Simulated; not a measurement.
Geometry optimisation: input, command and trajectory.

```yaml
crystal:
  lattice:
    - [3.094385914, 1.7865445404, 2.6954147142]
    - [-3.094385914, 1.7865445404, 2.6954147142]
    - [0.0, -3.5730890808, 2.6954147142]
  atoms:
    - { symbol: K, position: [-0.0034888459, -0.0034888459, -0.0034888459] }
    - { symbol: I, position: [0.5055285836, 0.5055285836, 0.5055285836] }
    - { symbol: O, position: [0.5515188325, 0.0998225975, 0.5515188325] }
    - { symbol: O, position: [0.5515188325, 0.5515188325, 0.0998225975] }
    - { symbol: O, position: [0.0998225975, 0.5515188325, 0.5515188325] }
basis:
  ecutwfc: 420
kpoints:
  mp_grid: { grid: [6, 6, 6] }
hamiltonian:
  xc: pbe
scf:
  occupations: { method: gaussian, width: 0.02 }
output:
  forces: true
  stress: true
  eigenvalues: true
  write_density: true
  write_potential: true
  elf: true
  volumetric_format: npy
relax:
  adjacent_minimum: "off"
  f_tol: 0.01
  max_steps: 30
  cell: { stress_tol: 0.1, fix: [volume] }
```

```bash
dft run input.yaml --threads 1 --pin off --max-ram 2560MiB --backend cpu --events-out ev --progress --plain --runs-dir out
```

Level of theory: DFT PBE, scalar-relativistic, plane waves, PAW.

The volume is held at 0.94 times that of the relaxed cell.

Of 6 frames 5 are shown, positions in Å and forces in eV/Å; the SCF threshold varies from step to step. Steps run on the plane waves of an earlier cell, with a Pulay correction in the pressure. The basis is chosen afresh for the last frame, the zero of the energies, and at times for earlier ones too; energy and pressure step there, also at an unchanged geometry.

```xyz
5
Lattice="3.0944 1.7865 2.6954 -3.0944 1.7865 2.6954 0.0000 -3.5731 2.6954" Properties=species:S:1:pos:R:3:forces:R:3 pbc="T T T" step=1 free_energy_over_end_meV_per_atom=3.74 pressure_GPa=3.44
K     0.0000    0.0000   -0.0282    0.0000    0.0000    0.0290
I     0.0000    0.0000    4.0878    0.0000    0.0000    0.8488
O     1.3977   -0.8070    3.2422    0.4146   -0.2394   -0.2926
O     0.0000    1.6140    3.2422    0.0000    0.4788   -0.2926
O    -1.3977   -0.8070    3.2422   -0.4146   -0.2394   -0.2926
5
Lattice="3.0987 1.7890 2.6880 -3.0987 1.7890 2.6880 0.0000 -3.5780 2.6880" Properties=species:S:1:pos:R:3:forces:R:3 pbc="T T T" step=2 free_energy_over_end_meV_per_atom=0.54 pressure_GPa=2.03
K     0.0000    0.0000   -0.0058    0.0000    0.0000    0.0185
I     0.0000    0.0000    4.0846    0.0000    0.0000    0.2175
O     1.4037   -0.8104    3.2231    0.1379   -0.0796   -0.0786
O     0.0000    1.6209    3.2231    0.0000    0.1592   -0.0786
O    -1.4037   -0.8104    3.2231   -0.1379   -0.0796   -0.0786
5
Lattice="3.1057 1.7931 2.6759 -3.1057 1.7931 2.6759 0.0000 -3.5861 2.6759" Properties=species:S:1:pos:R:3:forces:R:3 pbc="T T T" step=3 free_energy_over_end_meV_per_atom=0.14 pressure_GPa=1.36
K     0.0000    0.0000    0.0231    0.0000    0.0000   -0.0088
I     0.0000    0.0000    4.0596    0.0000    0.0000    0.0783
O     1.4119   -0.8152    3.2012   -0.0225    0.0130   -0.0231
O     0.0000    1.6303    3.2012    0.0000   -0.0260   -0.0231
O    -1.4119   -0.8152    3.2012    0.0225    0.0130   -0.0231
5
Lattice="3.1075 1.7941 2.6727 -3.1075 1.7941 2.6727 0.0000 -3.5883 2.6727" Properties=species:S:1:pos:R:3:forces:R:3 pbc="T T T" step=4 free_energy_over_end_meV_per_atom=0.06 pressure_GPa=1.27
K     0.0000    0.0000    0.0173    0.0000    0.0000    0.0059
I     0.0000    0.0000    4.0630    0.0000    0.0000   -0.0503
O     1.4087   -0.8133    3.1965   -0.0118    0.0068    0.0148
O     0.0000    1.6267    3.1965    0.0000   -0.0137    0.0148
O    -1.4087   -0.8133    3.1965    0.0118    0.0068    0.0148
5
Lattice="3.1077 1.7942 2.6723 -3.1077 1.7942 2.6723 0.0000 -3.5885 2.6723" Properties=species:S:1:pos:R:3:forces:R:3 pbc="T T T" step=6 free_energy_over_end_meV_per_atom=0.00 pressure_GPa=1.33
K     0.0000    0.0000    0.0201    0.0000    0.0000    0.0014
I     0.0000    0.0000    4.0606    0.0000    0.0000   -0.0060
O     1.4089   -0.8134    3.1958   -0.0035    0.0020    0.0015
O     0.0000    1.6269    3.1958    0.0000   -0.0040    0.0015
O    -1.4089   -0.8134    3.1958    0.0035    0.0020    0.0015
```

It took 41 s on 1 thread of Arm Neoverse V2 (shared host), peak memory 0.35 GiB.